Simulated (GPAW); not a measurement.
Ba:

```
Ba
1.0
    -2.50650    2.50650    2.50650
     2.50650   -2.50650    2.50650
     2.50650    2.50650   -2.50650
Ba
1
Cartesian
  0.0000 0.0000 0.0000
```

| Item | Value |
| --- | --- |
| Program | GPAW 26.7.0 |
| Task | relaxation of cell and atoms |
| Functional | BLYP |
| Potentials or basis | PAW data sets generated in the run's folder for this functional |
| Cutoff | 600 eV |
| Basis | pw |
| k mesh | 7 × 7 × 7 |
| Occupations | fermi-dirac, width 0.05 eV |
| Spin | no spin polarisation |

At the start: pressure 0.6 GPa; volume 62.99 Å³/atom.

How do energy, volume and symmetry change on relaxing?

Over 3 steps the energy falls by 8.1 meV/atom and the volume is 67.02 Å³/atom (+6.4 %); space group Im-3m (No. 229, to 0.05 Å).

The path:
```tsv
step	energy change (eV)	largest force (eV/Å)	pressure (GPa)	volume (Å³)
1	0.0000	0.0000	0.58	62.99
2	-0.0022	0.0000	0.49	63.61
3	-0.0081	0.0000	0.02	67.02
```

Final structure:
```
CELL_PARAMETERS angstrom
-2.55889 2.55889 2.55889
2.55889 -2.55889 2.55889
2.55889 2.55889 -2.55889
ATOMIC_POSITIONS crystal
Ba 0.00000 0.00000 0.00000
```

Caveat: the real-space grid changes only in steps as the cell moves.

The BLYP cell relaxation behind this took 25 s (wall time) on one thread of Arm Neoverse V1. The host was shared with other jobs, which can slow a run.
